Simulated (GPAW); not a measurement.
# CeAs in GPAW: convergence with plane-wave cutoff (eV)

The system is CeAs.

```
Ce As
1.0
     0.00000    3.03000    3.03000
     3.03000    0.00000    3.03000
     3.03000    3.03000    0.00000
Ce As
1 1
Direct
  0.00000 0.00000 0.00000
  0.50000 0.50000 0.50000
```

| Property | Result |
| --- | --- |
| Program | GPAW 26.7.0 |
| Task | convergence study |
| Functional | PBE |
| Potentials or basis | GPAW PAW data sets (gpaw-data 1.2.1) |
| Cutoff | 300 eV |
| Basis | pw |
| k mesh | 6 × 6 × 6 |
| Occupations | fermi-dirac, width 0.05 eV |
| Spin | collinear spin, ferromagnetic start |
| Starting moments | [1.0, 0.0] μB |

These are the settings of the first run; the series varies plane-wave cutoff (eV), with any setting tied to it.

Hardware: 1 thread of Arm Neoverse V2, with other jobs on the host.

Question: The values tried are 300, 350, 400, 500, 600, 700, 800, 1000, 1200, loosest first. From which on does the energy stay within 1 meV/atom of the tightest run that finished?

Answer: From 800 on.

```
plane-wave cutoff (eV)  energy less the tightest run, at zero smearing (meV/atom)  pressure (GPa)  largest site moment (μB)  SCF cycles  CPU time (s)  peak memory (GiB)
                   300                                                      33.90           -2.75                      0.65          18            21               0.16
                   350                                                      26.01           -2.68                      0.66          18            20               0.16
                   400                                                      16.68           -2.71                      0.67          18            21               0.17
                   500                                                       4.48           -2.45                      0.67          18            36               0.19
                   600                                                       3.13           -2.39                      0.67          18            37                0.2
                   700                                                       1.70           -2.41                      0.67          18            52               0.22
                   800                                                       0.63           -2.37                      0.67          18            58               0.23
                  1000                                                       0.29           -2.37                      0.67          18            66               0.28
                  1200                                                       0.00           -2.36                      0.67          18           110               0.33
```

Against the tightest run, the pressure stays within 0.1 GPa from 500 on; the largest site moment stays within 0.02 μB from 300 on. The tightest run that finished is the yardstick and may itself not be fully converged.

Caveat, for the tightest run too: one-centre terms of the f shell are cut off; the magnetic or orbital state may not be the lowest. The state reached can hang on the start; a lower one may exist.
